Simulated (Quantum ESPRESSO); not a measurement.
Crystal: HfPbO3.

```
Pb Hf O
1.0
     4.15548    0.00000    0.00000
     0.00000    4.15548    0.00000
     0.00000    0.00000    4.15548
Pb Hf O
1 1 3
Cartesian
  0.0000 0.0000 0.0000
  2.0777 2.0777 2.0777
  2.0777 2.0777 0.0000
  2.0777 0.0000 2.0777
  0.0000 2.0777 2.0777
```

The cell comes from a database or a generator and needn't be the stable form of this composition.

Base run:

* Program: Quantum ESPRESSO 7.5
* Functional: PBEsol
* Potentials or basis: GBRV 1.5 PBEsol
* Cutoff: 612 eV
* Density cutoff: 4898 eV
* k mesh: 7 × 7 × 7
* Occupations: fermi-dirac, width 0.05 eV
* Spin: no spin polarisation
* Hubbard terms: Hf d U = 4 eV

Its results: band gap on the k mesh 2.56 eV, indirect (least direct gap 2.72 eV); pressure -2.5 GPa.

Question: The run is repeated on the same cell with these changes: hubbard terms from Hf d U = 4 eV to Hf d U = 5 eV. What comes out?

Answer: Band gap on the k mesh 2.54 eV, indirect (least direct gap 2.71 eV); pressure -1.8 GPa.

Caveats: spin-orbit coupling is left out, which as a rule narrows the gap of such compounds by several tenths of an eV; an odd mesh through Γ misses points on the zone boundary, where band edges often lie.

Not every run made on this cell is shown here.

Run times: of two timed runs behind this (PBEsol+U single point; inputs of 5 atoms), the shorter took 40 s of wall time and the longer 42 s, on 2 MPI ranks of AMD EPYC 7R43 (Zen 3). The hosts were shared, so the times are rough.
